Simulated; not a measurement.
A plane-wave DFT run (scalar-relativistic PAW potentials unless the input names others): input and command.

```yaml
crystal:
  lattice:
    - [1.5201838305, 0.8776785437, 2.4462860221]
    - [-1.5201838305, 0.8776785437, 2.4462860221]
    - [0.0, -1.7553570875, 2.4462860221]
  atoms:
    - { symbol: Co, position: [0.0, 0.0, 0.0], spin: 2.87 }
    - { symbol: O, position: [0.5, 0.5, 0.5], spin: 0.25 }
basis:
  ecutwfc: 420
kpoints:
  mp_grid: { grid: [12, 12, 12] }
hamiltonian:
  xc: pbe
  hubbard: { sites: [{ species: Co, l: d, u_eff: 40.0 }] }
scf:
  occupations: { method: gaussian, width: 0.02 }
  max_iter: 60
output:
  forces: true
  eigenvalues: true
  stress: true
magnetization:
  spin_polarized: true
```

```bash
dft run input.yaml --threads 1 --pin off --max-ram 3072MiB --backend cpu --events-out ev --progress --plain --runs-dir out
```

Abridged log:
```
Co: projections on atomic orbitals take those of the free atom [Ne] 3s2 3p6 3d7 4s2, of charge +0.00 (hamiltonian.pseudopotentials.projection_atoms); the dataset's partial waves leave at most 1.4e-6 of an orbital's norm unspanned inside its sphere
O: projections on atomic orbitals take those of the free atom [He] 2s2 2p4, of charge +0.00 (hamiltonian.pseudopotentials.projection_atoms); the dataset's partial waves leave at most 1.9e-8 of an orbital's norm unspanned inside its sphere
Pseudopotentials: kind: paw
Pseudopotential: Co, paw, valence charge 17, recommended cutoff 420 eV (normal)
Pseudopotential: O, paw, valence charge 6, recommended cutoff 420 eV (normal)
Functional definition: PBE
Crystal: 2 atoms, lattice volume = 19.583 Å³
Basis set: ecut = 420 eV, 369 PW (Γ), exchange–correlation on 48×48×48 points (8 copies of the dense FFT grid, shifted against one another)
Bands: 18, of which v1, the nominal top of the filled ones, is band 12 counted from 1 (11 counted from 0)
Symmetry: 12 space group operations
Space group: R-3m (ITA 166), of the structure as read, at distance tolerance 2.7e-5 Å
Magnetic group: BNS 166.97 (UNI 1327), of the structure as read, at distance tolerance 2.7e-5 Å
k-points: 189 of 1728
Initial density: superposition of atomic densities (chi_scale 0.1, normalization cell, long waves kept (reshape's long-wave potential 0.00 eV rms))
Starting moments: Σ|m| = 3.12 μB on 2 of 2 sites
Initial wavefunctions: pseudopotential atomic-orbital guess
Functional: x = pbe(κ = 0.804, μ = 0.21951497), c = pbe(β = 0.06672455)
SCF iter   1: F=—  HF=-5667.084932 eV  |F-HF|=—  |Δ(HF+E_count)|=         —  Δρ=8.56e-2 (↑8.56e-2 ↓6.71e-2) dr2=2.58e0  dr2_m=1.90e-1  M=3.001 μB ∫|m|=3.001 μB  β_m=1.00  ethr=3.10e-3  ⟨swp⟩=5.0  Hψ=29687  notcnv=0
SCF iter   2: F=—  HF=-5669.343059 eV  |F-HF|=—  |Δ(HF+E_count)|=    2.26e0  Δρ=4.51e-2 (↑4.50e-2 ↓4.51e-2) dr2=4.25e-1  dr2_m=1.40e-1  M=3.000 μB ∫|m|=3.016 μB  β_m=0.30  ethr=3.10e-3  ⟨swp⟩=2.1  Hψ=14177  notcnv=0  defer=471
SCF iter   3: F=—  HF=-5673.676597 eV  |F-HF|=—  |Δ(HF+E_count)|=    4.33e0  Δρ=4.45e-2 (↑2.56e-2 ↓4.45e-2) dr2=3.18e-1  dr2_m=8.20e-2  M=3.000 μB ∫|m|=3.019 μB  β_m=0.30  ethr=1.85e-3  ⟨swp⟩=2.3  Hψ=11539  notcnv=0  defer=471
SCF iter   4: F=—  HF=-5676.920531 eV  |F-HF|=—  |Δ(HF+E_count)|=    3.24e0  Δρ=1.98e-2 (↑1.65e-2 ↓1.98e-2) dr2=1.73e-2  dr2_m=4.49e-2  M=3.000 μB ∫|m|=3.024 μB  β_m=0.30  ethr=1.38e-3  ⟨swp⟩=3.0  Hψ=14062  notcnv=0  defer=465
SCF iter   5: F=—  HF=-5678.825439 eV  |F-HF|=—  |Δ(HF+E_count)|=    1.90e0  Δρ=7.42e-2 (↑2.26e-2 ↓7.42e-2) dr2=1.14e0  dr2_m=2.54e-1  M=2.720 μB ∫|m|=2.745 μB  β_m=0.30  ethr=7.51e-5  ⟨swp⟩=2.2  Hψ=13779  notcnv=0  defer=493
SCF iter   6: F=—  HF=-5681.506706 eV  |F-HF|=—  |Δ(HF+E_count)|=    2.68e0  Δρ=1.58e-1 (↑6.40e-2 ↓1.58e-1) dr2=5.96e0  dr2_m=1.03e0  M=2.101 μB ∫|m|=2.140 μB  β_m=0.30  ethr=7.51e-5  ⟨swp⟩=2.2  Hψ=10513  notcnv=0  defer=525
SCF iter   7: F=—  HF=-5684.723521 eV  |F-HF|=—  |Δ(HF+E_count)|=    3.22e0  Δρ=1.47e-1 (↑8.10e-2 ↓1.47e-1) dr2=6.95e0  dr2_m=6.15e-1  M=1.927 μB ∫|m|=2.044 μB  β_m=0.30  ethr=7.51e-5  ⟨swp⟩=2.3  Hψ=13741  notcnv=0  defer=622
SCF iter   8: F=—  HF=-5686.365384 eV  |F-HF|=—  |Δ(HF+E_count)|=    1.64e0  Δρ=1.30e-1 (↑9.41e-2 ↓1.30e-1) dr2=7.14e0  dr2_m=3.40e-1  M=1.812 μB ∫|m|=2.124 μB  β_m=0.30  ethr=7.51e-5  ⟨swp⟩=2.1  Hψ=11214  notcnv=0  defer=734
   ...
SCF iter  24: F=—  HF=-5685.855307 eV  |F-HF|=—  |Δ(HF+E_count)|=   1.20e-3  Δρ=2.44e-4 (↑2.44e-4 ↓2.05e-4) dr2=4.74e-6  dr2_m=5.38e-6  M=1.000 μB ∫|m|=2.874 μB  β_m=0.99  ethr=2.15e-8  ⟨swp⟩=3.8  Hψ=17805  notcnv=0  defer=707
SCF iter  25: F=—  HF=-5685.855404 eV  |F-HF|=—  |Δ(HF+E_count)|=   9.69e-5  Δρ=1.22e-4 (↑7.01e-5 ↓1.22e-4) dr2=2.81e-6  dr2_m=4.50e-7  M=1.000 μB ∫|m|=2.874 μB  β_m=1.00  ethr=2.06e-8  ⟨swp⟩=2.8  Hψ=11234  notcnv=0  defer=706
SCF iter  26: F=—  HF=-5685.855414 eV  |F-HF|=—  |Δ(HF+E_count)|=   1.07e-5  Δρ=1.01e-4 (↑9.78e-5 ↓1.01e-4) dr2=4.73e-6  dr2_m=2.09e-8  M=1.000 μB ∫|m|=2.874 μB  β_m=0.73  ethr=1.22e-8  ⟨swp⟩=2.6  Hψ=11822  notcnv=0  defer=706
SCF iter  27: F=-5685.855413 eV  HF=-5685.855413 eV  |F-HF|=7.73e-9  |Δ(HF+E_count)|=   1.79e-6  Δρ=1.13e-5 (↑1.13e-5 ↓8.72e-6) dr2=3.04e-8  dr2_m=5.94e-9  M=1.000 μB ∫|m|=2.874 μB  β_m=0.75  ethr=4.35e-10  ⟨swp⟩=9.0  Hψ=40186  notcnv=0
SCF iter  28: F=-5685.855413 eV  HF=-5685.855413 eV  |F-HF|=5.08e-10  |Δ(HF+E_count)|=   3.34e-8  Δρ=1.94e-6 (↑1.62e-6 ↓1.94e-6) dr2=4.67e-10  dr2_m=3.44e-10  M=1.000 μB ∫|m|=2.874 μB  ethr=1.32e-10  ⟨swp⟩=2.0  Hψ=22370  notcnv=0
SCF 1 converged in 28 iterations: F = -5685.855413 eV  dr2 = 4.67e-10
Symmetry: 6 space group operations
k-points: 294 of 1728
Initial density: read from a saved state, or passed on in memory by an earlier SCF of this step, an earlier step, the calling program or the single point that the run made first
Starting moments: Σ|m| = 3.12 μB on 2 of 2 sites; this step starts from the density that it was given
Initial wavefunctions: those read from a saved state, or passed on in memory by an earlier step or the calling program
SCF iter   1: F=—  HF=-5685.855413 eV  |F-HF|=—  |Δ(HF+E_count)|=         —  Δρ=1.94e-6 (↑1.62e-6 ↓1.94e-6) dr2=4.64e-10  dr2_m=3.45e-10  M=1.000 μB ∫|m|=2.874 μB  ethr=2.02e-12  ⟨swp⟩=1.0  Hψ=64157  notcnv=0
SCF iter   2: F=—  HF=-5685.855377 eV  |F-HF|=—  |Δ(HF+E_count)|=   3.53e-5  Δρ=8.40e-5 (↑1.40e-5 ↓8.40e-5) dr2=4.93e-7  dr2_m=2.93e-7  M=1.000 μB ∫|m|=2.874 μB  ethr=4.35e-6  ⟨swp⟩=1.1  Hψ=48858  notcnv=0
SCF iter   3: F=-5685.855412 eV  HF=-5685.855412 eV  |F-HF|=6.54e-9  |Δ(HF+E_count)|=   3.45e-5  Δρ=5.15e-6 (↑2.72e-6 ↓5.15e-6) dr2=5.08e-9  dr2_m=5.54e-10  M=1.000 μB ∫|m|=2.874 μB  ethr=4.35e-10  ⟨swp⟩=1.6  Hψ=28193  notcnv=0
SCF 2 converged in 3 iterations: F = -5685.855412 eV  dr2 = 5.08e-9
an SCF along what the orbitals of the run's state read of its open shells (or to have them read: on a GPU, or by another smearing), with 6 of the crystal's symmetry operations given up (294 k-points in place of 189), reached no lower state that the run goes on to. This is no proof of a minimum
SCF converged after 28 iterations
an eigenvalue changed by more than its tolerance at an iteration that met the thresholds in force, so the SCF went on 1 time: the last check found none over its tolerance
Magnetization: 1.0000 μB (12.0000 up, 11.0000 down)
Absolute magnetization: 2.8709 μB (∫|ρ↑−ρ↓|, with the PAW one-centre terms)
Spin contamination: 0.9412 ħ² per cell (⟨S²⟩ above its minimum at these occupations)
Per-site moments (μB) at R_I (Å): [(1.78624000, 0.88253382), (-0.90117772, 0.88253382)]
Free energy (F): -5685.855413 eV
Harris-Foulkes:  -5685.855413 eV  (|F-HF|=5.08e-10)
Internal energy: -5685.855294 eV  (E = F + TS)
E sigma→0 (E₀):  -5685.855353 eV
Entropy (-TS):   -0.000118 eV (-0.059 meV/atom)
Fermi energy:    9.787385 eV
--- Forces (eV/Å), atoms counted from 1 ---
  atom   1  Co     0.00000000     0.00000000     0.00000000
  atom   2  O      0.00000000     0.00000000     0.00000000
--- Stress (GPa, compression-positive) ---
       42.414198       0.000000       0.000000
        0.000000      42.414198       0.000000
        0.000000       0.000000      41.972803
  P = ⅓ Tr σ = 42.2671 GPa (422.671 kbar)
Occupation matrices written to <dir>
```

Task: Find the fault.

Result: The fault is an enormous or negative U (hamiltonian.hubbard: {"sites": [{"species": "Co", "l": "d", "u_eff": 3.32}]} → {"sites": [{"species": "Co", "l": "d", "u_eff": 40.0}]}, the first being the value of the sound run). Setting it back cures it. The run converged all the same, with an energy at zero smearing 2.8 eV/atom above the reference's (the Hamiltonian itself differs), pressure 42.27 GPa, largest force 0.000 eV/Å, no gap on the mesh, so convergence alone doesn't show that an input is right. A reference run on usual settings, whose relaxation ended at this geometry, converged, and the end of its own relaxation has pressure 5.99 GPa, largest force 0.000 eV/Å, gap on the mesh 1.29 eV (its cell was held, or driven to that pressure on purpose).

Time: 31 s on 1 thread of Intel(R) Xeon(R) Platinum 8488C (Sapphire Rapids) (shared host), peak memory 0.73 GiB.